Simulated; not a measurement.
# PbO (P4/nmm): other levels of theory at one geometry

Task: rerun one cell of PbO (P4/nmm) with changes to the functional and spin–orbit coupling, and weigh what each level gives against its time.

Method: DFT at several levels, plane waves, PAW.

1 further run of the same task is left out (it didn't finish).

## Step 1: The starting structure

It takes space group P4/nmm (No. 129, tetragonal). The conventional cell has a = 4.057 Å, b = 4.057 Å, c = 5.597 Å, α = 90.00°, β = 90.00°, γ = 90.00°. Pb (site symmetry 4mm) is surrounded by 4 O at 2.35 Å. O (site symmetry -4m2) has 4 Pb at 2.35 Å as nearest neighbours.

Coordinates:

```
Pb O
1.0
     4.05682    0.00000    0.00000
     0.00000    4.05682    0.00000
     0.00000    0.00000    5.59708
Pb O
2 2
Direct
  0.50000 0.00000 0.21262
  0.00000 0.50000 0.78738
  0.00000 0.00000 0.00000
  0.50000 0.50000 0.00000
```

An earlier run at PBE left this cell at 23.029 Å³/atom and 0.00 GPa (8×8×6 mesh), mesh gap 1.81 eV.

Levels to run: PBE+SOC; r²SCAN; PBEsol; LDA; HSE06. Hardware: 2 threads of Arm Neoverse V1, shared host.

## Step 2: PBE+SOC

input.yaml reads:

```yaml
crystal:
  lattice:
    - [4.0568204757, 0.0, 0.0]
    - [0.0, 4.0568204757, 0.0]
    - [0.0, 0.0, 5.597075029]
  atoms:
    - { symbol: Pb, position: [0.5, 0.0, 0.2126163549] }
    - { symbol: Pb, position: [0.0, 0.5, 0.7873836451] }
    - { symbol: O, position: [0.0, 0.0, 0.0] }
    - { symbol: O, position: [0.5, 0.5, 0.0] }
basis:
  ecutwfc: 420
  ecutrho_ratio: 4
kpoints:
  mp_grid: { grid: [8, 8, 6] }
hamiltonian:
  xc: pbe
scf:
  occupations: { method: gaussian, width: 0.05 }
output:
  forces: true
  stress: true
  eigenvalues: true
  populations: true
  dos: { projected: true, de: 0.02 }
  write_density: true
  write_potential: true
  elf: true
  volumetric_format: npy
magnetization:
  noncollinear: true
  spin_orbit: true
```

Started as:

```bash
dft run input.yaml --threads 2 --pin off --max-ram 2662MiB --backend cpu --events-out ev --progress --plain --runs-dir out
```

After this run come: r²SCAN; PBEsol; LDA; HSE06.

Q: Predict the outcome of this session. Wanted: for each run, gap less HSE06's; pressure.

**Answer**, as computed:

| level | mesh | gap on the mesh (eV) | gap less HSE06's (eV) | pressure (GPa) | time |
| --- | --- | --- | --- | --- | --- |
| PBE | 8×8×6 | 1.81 | -0.77 | 0.0 | 32 s* |
| LDA | 8×8×6 | 1.67 | -0.91 | -5.3 | 4.6 s |
| PBEsol | 8×8×6 | 1.73 | -0.85 | -3.1 | 4.7 s |
| PBE+SOC | 8×8×6 | 1.72 | -0.86 | -0.1 | 43 s* |
| r²SCAN | 8×8×6 | 2.13 | -0.45 | -2.9 | 12 s |
| HSE06 | 4×4×4 | 2.58 | 0 | -3.2 | 34 s |

Times are on 2 threads of Arm Neoverse V1, shared host. * Includes bands or densities of states.

The pressure runs from -5.3 GPa (LDA) to 0.0 GPa (PBE); a negative pressure means that level wants a smaller cell, a positive one a larger cell. The gap is widest with HSE06 (2.58 eV) and narrowest with LDA (1.67 eV). Spin–orbit coupling alone moves the gap by -0.09 eV. Taking HSE06 as the top rung, r²SCAN comes nearest in gap (-0.45 eV) at 24 s of CPU time against 65 s; the meshes differ, and the hybrid has no spin–orbit coupling. Total energies of different levels have different zeros and can't be compared.

**Sources of the measured values.**

Neutron diffraction at 300 K, quoted from earlier work, gives $a = 5.6253$ Å and $c = 5.0259$ Å [2]. These lengths describe a C-centred cell of doubled volume, so $a$ must be divided by $\sqrt{2}$ for the standard primitive cell. Thermal expansion makes the cell volume at 300 K slightly larger than that of a static calculation.

Reflectivity of melt-grown, lamellar single crystals gives a band gap of $1.8 \pm 0.1$ eV [1]. Oxygen K-edge X-ray emission and absorption at room temperature, with the band edges read from second derivatives, give $1.9 \pm 0.2$ eV for powder and $2.1 \pm 0.2$ eV for an evaporated polycrystalline film, mainly $\alpha$-PbO with a thin $\beta$-PbO seeding layer [2]. The three gaps agree within their uncertainties.

In the same film the conduction-band edge lies at a photon energy of 529.3 eV in the oxygen K-edge absorption spectrum [2]. This energy is measured from the O 1s core level and depends on the calibration, here against bismuth germanium oxide.

The undoped single crystals have a Seebeck coefficient of about $+2$ mV/K at 300 K in the dark, which the source takes as a sign of intrinsic p-type conduction [1]. This value depends on the carrier density of the sample.

Sources

[1] "Photo-Seebeck effect in tetragonal PbO single crystals" (2013, arXiv:1310.2492)
[2] "X-ray spectroscopic study of amorphous and polycrystalline PbO films, α-PbO, and β-PbO for direct conversion imaging" (2017, doi:10.1038/s41598-017-13703-7)
